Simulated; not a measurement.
Runs of the program on Bi2TeSe2 (Skippenite). It takes space group R-3m (No. 166, trigonal). Conventional cell: a = 4.183 Å, b = 4.183 Å, c = 29.137 Å, α = 90.00°, β = 90.00°, γ = 120.00°. Bi (site symmetry 3m) has 3 Se at 2.93 Å and 3 Te at 3.06 Å as nearest neighbours. Te (site symmetry -3m) is surrounded by 6 Bi at 3.06 Å. Se (site symmetry 3m) is surrounded by 3 Bi at 2.93 Å.

| task | level | cell | cutoff (eV) | basis error allowed | gap on the mesh (eV) | pressure (GPa) | largest force (eV/Å) |
| --- | --- | --- | --- | --- | --- | --- | --- |
| band structure | r2SCAN | as given | 192 | 0.002 eV/atom | (a) | (b) | 2.04 |
| single point | PBEsol | atoms moved at random, drawn with an rms of 0.05 Å | 233 | 0.001 eV/atom | 0.47 | 2.6 | 1.82 |
| band structure | LDA | as given | 192 | 0.002 eV/atom | 0.39 | 0.4 | 1.78 |
| single point | PBEsol | as given | 210 | 0.001 eV/atom | 0.43 | 1.9 | 1.79 |
| band structure | PBEsol | as given | 192 | 0.002 eV/atom | 0.43 | 1.9 | 1.79 |

Alike in all rows: potentials or basis all-electron LAPW, scalar-relativistic; no spin polarisation; k mesh 7 × 7 × 7; smearing fermi-dirac 0.05 eV.

Question: Fill in the values left out.

Answer: (a) 0.76; (b) 3.8.

Caveats: spin-orbit coupling is left out, which as a rule narrows the gap of such compounds by several tenths of an eV; forces of over 1 eV/Å show positions far from the minimum, so gaps and moduli don't describe the material at rest (some runs); an odd mesh through Γ misses points on the zone boundary, where band edges often lie (some runs).

A k mesh can miss the band edges, and the runs leave out spin-orbit coupling on Bi, Se, Te.

Wall times with 5 atoms in the input: LDA band structure, 33 s; r2SCAN band structure, 39 s; PBEsol band structure, 41 s; PBEsol single point (2 runs), 17 s to 1.9 min each. They ran on 4 threads of Intel Xeon 6975P-C (Granite Rapids) or Intel Xeon at 2.7 GHz. Launch command: `dft run input.yaml --threads 4 --pin off --max-ram 12288MiB --backend cpu --events-out ev --progress --plain --runs-dir out`. This isn't a like-for-like benchmark. The hosts were shared, and the program was a development build.
